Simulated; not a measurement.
# LaAlGe (I4_1md): how the settings move a single-point run

Aim: see which settings change the result for LaAlGe (I4_1md), by how much, and at what cost.

Computed with an electronic-structure code (reference: DFT PBE, spin-orbit coupling, plane waves, PAW, unless a step's input says otherwise).

3 further runs of the same task are left out: 1 for a known fault of the program, 2 that didn't finish. Runs told in other sessions of the task aren't counted.

### 1 The system as given

The structure is tetragonal, space group I4_1md (No. 109). Conventional cell: a = 4.372 Å, b = 4.372 Å, c = 14.860 Å, α = 90.00°, β = 90.00°, γ = 90.00°. Around La (site symmetry 2mm) lie 6 Al at 3.30 to 3.33 Å and 6 Ge at 3.30 to 3.33 Å. Al (site symmetry 2mm) is surrounded by 3 Ge at 2.48 to 2.51 Å. Ge (site symmetry 2mm) has 3 Al at 2.48 to 2.51 Å in its first shell of neighbours.

Structure file:

```
La Al Ge
1.0
    -2.18624    2.18624    7.42980
     2.18624   -2.18624    7.42980
     2.18624    2.18624   -7.42980
La Al Ge
2 2 2
Cartesian
  0.0000 0.0000 11.1358
  0.0000 2.1862 -0.0089
  0.0000 0.0000 4.9462
  2.1862 0.0000 1.2313
  0.0000 0.0000 2.4673
  0.0000 2.1862 6.1822
```

### 2 The reference run

File input.yaml:

```yaml
crystal:
  lattice:
    - [-2.1862368831, 2.1862368831, 7.429803656]
    - [2.1862368831, -2.1862368831, 7.429803656]
    - [2.1862368831, 2.1862368831, -7.429803656]
  atoms:
    - { symbol: La, position: [0.7493983397, 0.7493983397, 0.0] }
    - { symbol: La, position: [0.4993983397, -0.0006016603, 0.5] }
    - { symbol: Al, position: [0.3328623739, 0.3328623739, 0.0] }
    - { symbol: Al, position: [0.0828623739, 0.5828623739, 0.5] }
    - { symbol: Ge, position: [0.1660392863, 0.1660392863, 0.0] }
    - { symbol: Ge, position: [0.9160392863, 0.4160392863, 0.5] }
basis:
  ecutwfc: 420
  ecutrho_ratio: 4
kpoints:
  mp_grid: { grid: [10, 10, 10] }
  band_path:
    path:
      - [[0.0, 0.0, 0.0], [0.0, 0.0, 0.5], [0.25, 0.25, 0.25], [0.0, 0.5, 0.0], [0.0, 0.0, 0.0], [0.5, 0.5, -0.5], [0.27164611, 0.72835389, -0.27164611]]
      - [[-0.27164611, 0.27164611, 0.27164611], [0.0, 0.0, 0.0]]
      - [[0.0, 0.0, 0.5], [-0.04329221, 0.04329221, 0.5]]
      - [[0.5, 0.5, -0.04329221], [0.5, 0.5, -0.5]]
    npoints: 10
hamiltonian:
  xc: pbe
scf:
  occupations: { method: gaussian, width: 0.05 }
  n_extra_bands: 50
output:
  forces: true
  stress: true
  eigenvalues: true
  populations: true
  hubbard: { sites: [{ species: La, l: f }] }
  dos: { projected: true, de: 0.02, nscf_kmesh: { grid: [15, 15, 15] } }
  bader: false
  write_density: true
  write_potential: true
  elf: true
  volumetric_format: npy
magnetization:
  noncollinear: true
  spin_orbit: true
checkpoint:
  read: start.run
  write: ck
  compress: false
  write_wavefunctions: false
  write_every: 100000
```

Started as:

```bash
dft run input.yaml --threads 4 --pin off --max-ram 7168MiB --backend cpu --events-out ev --progress --plain --runs-dir out
```

From the output:

```text
[...]
Basis set: ecut = 420 eV, 2793 PW (Γ), FFT grids on a1+a3, a2+a3, a3, exchange–correlation on 60×60×108 points (8 copies of the dense FFT grid, shifted against one another)
[...]
Magnetic group: BNS 109.240 (UNI 900), of the structure as read, at distance tolerance 5.2e-5 Å
k-points: 102 of 1000 (time reversal used)
[...]
SCF iter   1: F=—  HF=-22180.276543 eV  |F-HF|=—  |Δ(HF+E_count)|=         —  Δρ=1.91e-7  dr2=5.59e-11  dr2_m=0.00e0 (ungated)  ethr=5.53e-8  |M|=0.00e0 ∫|m|=0.00e0 μB  |m|>n=0.0e0 m-floor=0.0e0 τ_xc=0.0e0  β_m=0.30  ⟨swp⟩=3.0  Hψ=82294  notcnv=0
[...]
preconditioner: auto → Kerker (q_TF=auto, 2.336 Å⁻¹)  [metal: Δε(μ)=0.003 eV  Ē_g=9.824 eV  σ=0.050 eV  W_gap=0.04  n_scr=32 (ndim 8)  ℏωp=16.5 eV  f_vac=0.000  D(μ)=1.22/eV (n_scr^D=2)]
[...]
SCF iter   2: F=-22180.276543 eV  HF=-22180.276543 eV  |F-HF|=1.46e-11  |Δ(HF+E_count)|=   6.26e-9  Δρ=1.58e-7  dr2=3.62e-11  dr2_m=0.00e0 (ungated)  ethr=1.00e-12  |M|=0.00e0 ∫|m|=0.00e0 μB  |m|>n=0.0e0 m-floor=0.0e0 τ_xc=0.0e0  ⟨swp⟩=9.6  Hψ=52936  notcnv=0
[...]
SCF converged after 2 iterations
Magnetization: |M| = 0.0000 μB,  M = (+0.0000, +0.0000, +0.0000) μB
[...]
Free energy (F): -22180.276543 eV
[...]
E sigma→0 (E₀):  -22180.275780 eV
[...]
Fermi energy:    10.429930 eV
[...]
  P = ⅓ Tr σ = -0.0230 GPa (-0.230 kbar)
[...]
```

Run time: 2.8 min. Hardware: 4 threads of AMD EPYC 9R45 (Zen 5), shared host; peak memory 4.9 GiB.

### 3 Changed: ecutwfc 40.4 Ry, xc r2scan, hubbard.sites [{species: La, l: f, u_eff: 5.0}], hubbard.double_counting fll

File input.yaml:

```yaml
crystal:
  lattice:
    - [-2.1862368831, 2.1862368831, 7.429803656]
    - [2.1862368831, -2.1862368831, 7.429803656]
    - [2.1862368831, 2.1862368831, -7.429803656]
  atoms:
    - { symbol: La, position: [0.7493983397, 0.7493983397, 0.0] }
    - { symbol: La, position: [0.4993983397, -0.0006016603, 0.5] }
    - { symbol: Al, position: [0.3328623739, 0.3328623739, 0.0] }
    - { symbol: Al, position: [0.0828623739, 0.5828623739, 0.5] }
    - { symbol: Ge, position: [0.1660392863, 0.1660392863, 0.0] }
    - { symbol: Ge, position: [0.9160392863, 0.4160392863, 0.5] }
basis:
  ecutwfc: "40.4 Ry"
  ecutrho_ratio: 4
kpoints:
  mp_grid: { grid: [10, 10, 10] }
hamiltonian:
  xc: r2scan
  hubbard: { sites: [{ species: La, l: f, u_eff: 5.0 }], double_counting: fll }
scf:
  occupations: { method: gaussian, width: 0.05 }
output:
  forces: true
  stress: true
magnetization:
  noncollinear: true
  spin_orbit: true
```

Started as:

```bash
dft run input.yaml --threads 4 --pin off --max-ram 7168MiB --backend cpu --events-out ev --progress --plain --runs-dir out
```

Output, shortened:

```text
Warning: RAYON_NUM_THREADS=4 ignored (pool sized by the plan → 4); use --threads N
[...]
La: projections on atomic orbitals take those of the free atom [Kr 4d10] 4f0 5s2 5p6 5d1 6s2, of charge +0.00 (hamiltonian.pseudopotentials.projection_atoms); the dataset's partial waves leave at most 8.5e-6 of an orbital's norm unspanned inside its sphere
Al: projections on atomic orbitals take those of the free atom [Ne] 3s2 3p1, of charge +0.00 (hamiltonian.pseudopotentials.projection_atoms); the dataset's partial waves leave at most 2.8e-12 of an orbital's norm unspanned inside its sphere
Ge: projections on atomic orbitals take those of the free atom [Ar] 3d10 4s2 4p2, of charge +0.00 (hamiltonian.pseudopotentials.projection_atoms); the dataset's partial waves leave at most 2.0e-9 of an orbital's norm unspanned inside its sphere
[...]
Pseudopotentials: kind: paw_fr
Pseudopotential: La, paw_fr, valence charge 11, recommended cutoff 500 eV (meta_gga), La.paw#standard-fr
Pseudopotential: Al, paw_fr, valence charge 3, recommended cutoff 500 eV (meta_gga), Al.paw#standard-fr
Pseudopotential: Ge, paw_fr, valence charge 14, recommended cutoff 500 eV (meta_gga), Ge.paw#standard-fr
Functional definition: r2SCAN
[...]
Magnetization: |M| = 0.0000 μB,  M = (+0.0000, +0.0000, +0.0000) μB
Absolute magnetization: 0.0000 μB (∫|m|)
  site 0: m = (+0.0000, +0.0000, +0.0000) μB, |m| = 0.0000 μB  (R = 1.36 Å)
  site 1: m = (+0.0000, +0.0000, +0.0000) μB, |m| = 0.0000 μB  (R = 1.36 Å)
  site 2: m = (+0.0000, +0.0000, +0.0000) μB, |m| = 0.0000 μB  (R = 1.02 Å)
  site 3: m = (+0.0000, +0.0000, +0.0000) μB, |m| = 0.0000 μB  (R = 1.02 Å)
  site 4: m = (+0.0000, +0.0000, +0.0000) μB, |m| = 0.0000 μB  (R = 1.02 Å)
  site 5: m = (+0.0000, +0.0000, +0.0000) μB, |m| = 0.0000 μB  (R = 1.02 Å)
Free energy (F): -22186.613076 eV
[...]
E sigma→0 (E₀):  -22186.612578 eV
Entropy (-TS):   -0.000998 eV (-0.166 meV/atom)
Fermi energy:    10.646188 eV
[...]
--- Hubbard shell moments (per corrected site; Tr N, ν in electrons; μ in μ_B) ---
  shell 0: Tr N=0.0539  μ_S=(+0.0000, -0.0000, +0.0000)  μ_L=(+0.0000, +0.0000, +0.0000)  μ=(+0.0000, +0.0000, +0.0000)  ν=0.0002 along (+0.000, -0.000, +1.000)
  shell 1: Tr N=0.0539  μ_S=(-0.0000, -0.0000, +0.0000)  μ_L=(+0.0000, -0.0000, -0.0000)  μ=(+0.0000, -0.0000, -0.0000)  ν=0.0002 along (+0.000, +0.000, +1.000)
--- Forces (eV/Å), atoms counted from 1 ---
  atom   1  La    -0.00000000     0.00000000    -0.02097874
  atom   2  La     0.00000000    -0.00000000    -0.02097874
  atom   3  Al    -0.00000000     0.00000000    -0.02361051
  atom   4  Al     0.00000000    -0.00000000    -0.02361051
  atom   5  Ge     0.00000000     0.00000000     0.04458955
  atom   6  Ge     0.00000000    -0.00000000     0.04458955
[...]
--- Stress (GPa, compression-positive) ---
        0.291831       0.000000       0.000000
        0.000000       0.291831      -0.000000
        0.000000      -0.000000      -0.653611
  P = ⅓ Tr σ = -0.0233 GPa (-0.233 kbar)
Occupation matrices written to <dir>
```

Run time: 71 s. Hardware: 4 threads of AMD EPYC 9R45 (Zen 5), shared host; peak memory 6.2 GiB.

Total energies don't compare across a change of functional; the largest force goes from 0.00 to 0.04 eV/Å. The cutoff, Hubbard U and double counting of the Hubbard term changed too.

### 4 Changed: lower_state_search light

File input.yaml:

```yaml
crystal:
  lattice:
    - [-2.1862368831, 2.1862368831, 7.429803656]
    - [2.1862368831, -2.1862368831, 7.429803656]
    - [2.1862368831, 2.1862368831, -7.429803656]
  atoms:
    - { symbol: La, position: [0.7493983397, 0.7493983397, 0.0] }
    - { symbol: La, position: [0.4993983397, -0.0006016603, 0.5] }
    - { symbol: Al, position: [0.3328623739, 0.3328623739, 0.0] }
    - { symbol: Al, position: [0.0828623739, 0.5828623739, 0.5] }
    - { symbol: Ge, position: [0.1660392863, 0.1660392863, 0.0] }
    - { symbol: Ge, position: [0.9160392863, 0.4160392863, 0.5] }
basis:
  ecutwfc: 420
  ecutrho_ratio: 4
kpoints:
  mp_grid: { grid: [10, 10, 10] }
hamiltonian:
  xc: pbe
scf:
  occupations: { method: gaussian, width: 0.05 }
  lower_state_search: light
output:
  forces: true
  stress: true
magnetization:
  noncollinear: true
  spin_orbit: true
```

Started as:

```bash
dft run input.yaml --threads 4 --pin off --max-ram 7168MiB --backend cpu --events-out ev --progress --plain --runs-dir out
```

Output, shortened:

```text
Warning: RAYON_NUM_THREADS=4 ignored (pool sized by the plan → 4); use --threads N
[...]
Pseudopotentials: kind: paw_fr
Pseudopotential: La, paw_fr, valence charge 11, recommended cutoff 420 eV (normal), La.paw#standard-fr
Pseudopotential: Al, paw_fr, valence charge 3, recommended cutoff 420 eV (normal), Al.paw#standard-fr
Pseudopotential: Ge, paw_fr, valence charge 14, recommended cutoff 420 eV (normal), Ge.paw#standard-fr
Functional definition: PBE
[...]
non-collinear run that drives no moment, with spin-orbit: no starting moment large enough to seed its density (crystal.atoms[].spin), no starting occupations that ask for one, no magnetisation constraint and no magnetic field, so the semilocal B_xc is pinned to zero
Crystal: 6 atoms, lattice volume = 142.047 Å³
[...]
  site 2: m = (+0.0000, +0.0000, +0.0000) μB, |m| = 0.0000 μB  (R = 1.02 Å)
  site 3: m = (+0.0000, +0.0000, +0.0000) μB, |m| = 0.0000 μB  (R = 1.02 Å)
  site 4: m = (+0.0000, +0.0000, +0.0000) μB, |m| = 0.0000 μB  (R = 1.02 Å)
  site 5: m = (+0.0000, +0.0000, +0.0000) μB, |m| = 0.0000 μB  (R = 1.02 Å)
Free energy (F): -22180.276543 eV
[...]
E sigma→0 (E₀):  -22180.275780 eV
Entropy (-TS):   -0.001525 eV (-0.254 meV/atom)
Fermi energy:    10.429922 eV
[...]
--- Forces (eV/Å), atoms counted from 1 ---
  atom   1  La    -0.00000000     0.00000000    -0.00023458
  atom   2  La    -0.00000000    -0.00000000    -0.00023458
  atom   3  Al    -0.00000000     0.00000000     0.00064863
  atom   4  Al     0.00000000    -0.00000000     0.00064863
  atom   5  Ge     0.00000000     0.00000000    -0.00041620
  atom   6  Ge     0.00000000    -0.00000000    -0.00041620
[...]
--- Stress (GPa, compression-positive) ---
        0.002601       0.000000       0.000000
        0.000000       0.002601       0.000000
        0.000000       0.000000      -0.074350
  P = ⅓ Tr σ = -0.0230 GPa (-0.230 kbar)
```

It took 26 s on 4 threads of AMD EPYC 9R45 (Zen 5), shared host; peak memory 2.4 GiB.

The changed input (search for lower states) leaves the energy the same to the digits printed.

### 5 Variant: mp_grid.grid [8, 8, 8]

File input.yaml:

```yaml
crystal:
  lattice:
    - [-2.1862368831, 2.1862368831, 7.429803656]
    - [2.1862368831, -2.1862368831, 7.429803656]
    - [2.1862368831, 2.1862368831, -7.429803656]
  atoms:
    - { symbol: La, position: [0.7493983397, 0.7493983397, 0.0] }
    - { symbol: La, position: [0.4993983397, -0.0006016603, 0.5] }
    - { symbol: Al, position: [0.3328623739, 0.3328623739, 0.0] }
    - { symbol: Al, position: [0.0828623739, 0.5828623739, 0.5] }
    - { symbol: Ge, position: [0.1660392863, 0.1660392863, 0.0] }
    - { symbol: Ge, position: [0.9160392863, 0.4160392863, 0.5] }
basis:
  ecutwfc: 420
  ecutrho_ratio: 4
kpoints:
  mp_grid: { grid: [8, 8, 8] }
hamiltonian:
  xc: pbe
scf:
  occupations: { method: gaussian, width: 0.05 }
output:
  forces: true
  stress: true
magnetization:
  noncollinear: true
  spin_orbit: true
```

Started as:

```bash
dft run input.yaml --threads 4 --pin off --max-ram 7168MiB --backend cpu --events-out ev --progress --plain --runs-dir out
```

Output, shortened:

```text
Warning: RAYON_NUM_THREADS=4 ignored (pool sized by the plan → 4); use --threads N
[...]
Pseudopotentials: kind: paw_fr
Pseudopotential: La, paw_fr, valence charge 11, recommended cutoff 420 eV (normal), La.paw#standard-fr
Pseudopotential: Al, paw_fr, valence charge 3, recommended cutoff 420 eV (normal), Al.paw#standard-fr
Pseudopotential: Ge, paw_fr, valence charge 14, recommended cutoff 420 eV (normal), Ge.paw#standard-fr
Functional definition: PBE
[...]
non-collinear run that drives no moment, with spin-orbit: no starting moment large enough to seed its density (crystal.atoms[].spin), no starting occupations that ask for one, no magnetisation constraint and no magnetic field, so the semilocal B_xc is pinned to zero
Crystal: 6 atoms, lattice volume = 142.047 Å³
[...]
  site 2: m = (+0.0000, +0.0000, +0.0000) μB, |m| = 0.0000 μB  (R = 1.02 Å)
  site 3: m = (+0.0000, +0.0000, +0.0000) μB, |m| = 0.0000 μB  (R = 1.02 Å)
  site 4: m = (+0.0000, +0.0000, +0.0000) μB, |m| = 0.0000 μB  (R = 1.02 Å)
  site 5: m = (+0.0000, +0.0000, +0.0000) μB, |m| = 0.0000 μB  (R = 1.02 Å)
Free energy (F): -22180.275262 eV
[...]
E sigma→0 (E₀):  -22180.274318 eV
Entropy (-TS):   -0.001888 eV (-0.315 meV/atom)
Fermi energy:    10.419297 eV
[...]
--- Forces (eV/Å), atoms counted from 1 ---
  atom   1  La     0.00000000     0.00000000    -0.00447406
  atom   2  La     0.00000000     0.00000000    -0.00447406
  atom   3  Al    -0.00000000     0.00000000     0.00091045
  atom   4  Al     0.00000000    -0.00000000     0.00091045
  atom   5  Ge     0.00000000     0.00000000     0.00356165
  atom   6  Ge     0.00000000    -0.00000000     0.00356165
[...]
--- Stress (GPa, compression-positive) ---
       -0.052218       0.000000       0.000000
        0.000000      -0.052218       0.000000
        0.000000       0.000000       0.071032
  P = ⅓ Tr σ = -0.0111 GPa (-0.111 kbar)
```

It took 16 s on 4 threads of AMD EPYC 9R45 (Zen 5), shared host; peak memory 2 GiB.

Changing the k-point mesh leaves the energy as it was (+0.2 meV/atom).

### 6 Changing settings: ecutwfc 450 eV, xc rpbe

File input.yaml:

```yaml
crystal:
  lattice:
    - [-2.1862368831, 2.1862368831, 7.429803656]
    - [2.1862368831, -2.1862368831, 7.429803656]
    - [2.1862368831, 2.1862368831, -7.429803656]
  atoms:
    - { symbol: La, position: [0.7493983397, 0.7493983397, 0.0] }
    - { symbol: La, position: [0.4993983397, -0.0006016603, 0.5] }
    - { symbol: Al, position: [0.3328623739, 0.3328623739, 0.0] }
    - { symbol: Al, position: [0.0828623739, 0.5828623739, 0.5] }
    - { symbol: Ge, position: [0.1660392863, 0.1660392863, 0.0] }
    - { symbol: Ge, position: [0.9160392863, 0.4160392863, 0.5] }
basis:
  ecutwfc: "450 eV"
  ecutrho_ratio: 4
kpoints:
  mp_grid: { grid: [10, 10, 10] }
hamiltonian:
  xc: rpbe
scf:
  occupations: { method: gaussian, width: 0.05 }
output:
  forces: true
  stress: true
magnetization:
  noncollinear: true
  spin_orbit: true
```

Started as:

```bash
dft run input.yaml --threads 4 --pin off --max-ram 7168MiB --backend cpu --events-out ev --progress --plain --runs-dir out
```

Output, shortened:

```text
Warning: RAYON_NUM_THREADS=4 ignored (pool sized by the plan → 4); use --threads N
[...]
Pseudopotentials: kind: paw_fr
Pseudopotential: La, paw_fr, valence charge 11, recommended cutoff 420 eV (normal), La.paw#standard-fr
Pseudopotential: Al, paw_fr, valence charge 3, recommended cutoff 420 eV (normal), Al.paw#standard-fr
Pseudopotential: Ge, paw_fr, valence charge 14, recommended cutoff 420 eV (normal), Ge.paw#standard-fr
Functional definition: RPBE
[...]
non-collinear run that drives no moment, with spin-orbit: no starting moment large enough to seed its density (crystal.atoms[].spin), no starting occupations that ask for one, no magnetisation constraint and no magnetic field, so the semilocal B_xc is pinned to zero
Crystal: 6 atoms, lattice volume = 142.047 Å³
[...]
  site 2: m = (+0.0000, +0.0000, +0.0000) μB, |m| = 0.0000 μB  (R = 1.02 Å)
  site 3: m = (+0.0000, +0.0000, +0.0000) μB, |m| = 0.0000 μB  (R = 1.02 Å)
  site 4: m = (+0.0000, +0.0000, +0.0000) μB, |m| = 0.0000 μB  (R = 1.02 Å)
  site 5: m = (+0.0000, +0.0000, +0.0000) μB, |m| = 0.0000 μB  (R = 1.02 Å)
Free energy (F): -22216.778405 eV
[...]
E sigma→0 (E₀):  -22216.777657 eV
Entropy (-TS):   -0.001496 eV (-0.249 meV/atom)
Fermi energy:    10.532932 eV
[...]
--- Forces (eV/Å), atoms counted from 1 ---
  atom   1  La    -0.00000000     0.00000000    -0.00116717
  atom   2  La    -0.00000000    -0.00000000    -0.00116717
  atom   3  Al    -0.00000000     0.00000000     0.00350839
  atom   4  Al     0.00000000    -0.00000000     0.00350839
  atom   5  Ge    -0.00000000     0.00000000    -0.00234355
  atom   6  Ge     0.00000000    -0.00000000    -0.00234355
[...]
--- Stress (GPa, compression-positive) ---
        1.645872       0.000000       0.000000
        0.000000       1.645872       0.000000
        0.000000       0.000000       1.733110
  P = ⅓ Tr σ = 1.6750 GPa (16.750 kbar)
```

It took 29 s on 4 threads of AMD EPYC 9R45 (Zen 5), shared host; peak memory 2.6 GiB.

A change of functional puts the total energy on another scale; the pressure goes from 0.0 to 1.7 GPa. The cutoff changed too.

### 7 Comparison

```tsv
run	ending	energy change	pressure (GPa)	gap (eV)	force (eV/Å)	cycles	time
reference	converged	0	0.0	0.00	0.00	-	2.8 min
1: ecutwfc 40.4 Ry, xc r2scan, hubbard.sites [{species: La, l: f, u_eff: 5.0}], hubbard.double_counting fll	converged	not comparable	0.0	0.00	0.04	9	71 s
2: lower_state_search light	converged	0.0 meV/atom	0.0	0.00	0.00	9	26 s
3: mp_grid.grid [8, 8, 8]	converged	+0.2 meV/atom	0.0	0.00	0.00	9	16 s
4: ecutwfc 450 eV, xc rpbe	converged	not comparable	1.7	0.00	0.00	9	29 s
```

Times don't compare one to one where runs were asked for different outputs or read a saved state (see the inputs); cycles may leave out searches for a lower state.

Residual by cycle in the longest SCF loop of each run; runs are numbered as in the table. The quantity is the density residual dr2, in eV.

```tsv
cycle	reference	run 1	run 2	run 3	run 4
1	5.6e-11	2.25	3.32	3.32	3.48
2	3.6e-11	1.11	1.56	1.56	1.65
3	-	0.0979	0.155	0.155	0.156
4	-	0.0102	0.01	0.00999	0.0117
5	-	5.6e-4	5.4e-4	5.3e-4	6.3e-4
6	-	1.0e-4	4.9e-5	4.8e-5	5.9e-5
7	-	9.7e-6	4.3e-6	4.3e-6	5.6e-6
8	-	6.1e-7	3.0e-7	3.0e-7	3.2e-7
9	-	3.5e-8	7.6e-9	7.5e-9	1.2e-8
```

What this shows: Of the converged runs whose energies compare with the reference's, «mp_grid.grid [8, 8, 8]» moves the energy most (+0.2 meV/atom) and «lower_state_search light» least (0.0 meV/atom). A changed U is a change of model: its shifts are not errors of convergence. Of the variants the dearest is «ecutwfc 40.4 Ry, xc r2scan, hubbard.sites [{species: La, l: f, u_eff: 5.0}], hubbard.double_counting fll» (71 s), the cheapest «mp_grid.grid [8, 8, 8]» (16 s), on a shared host.
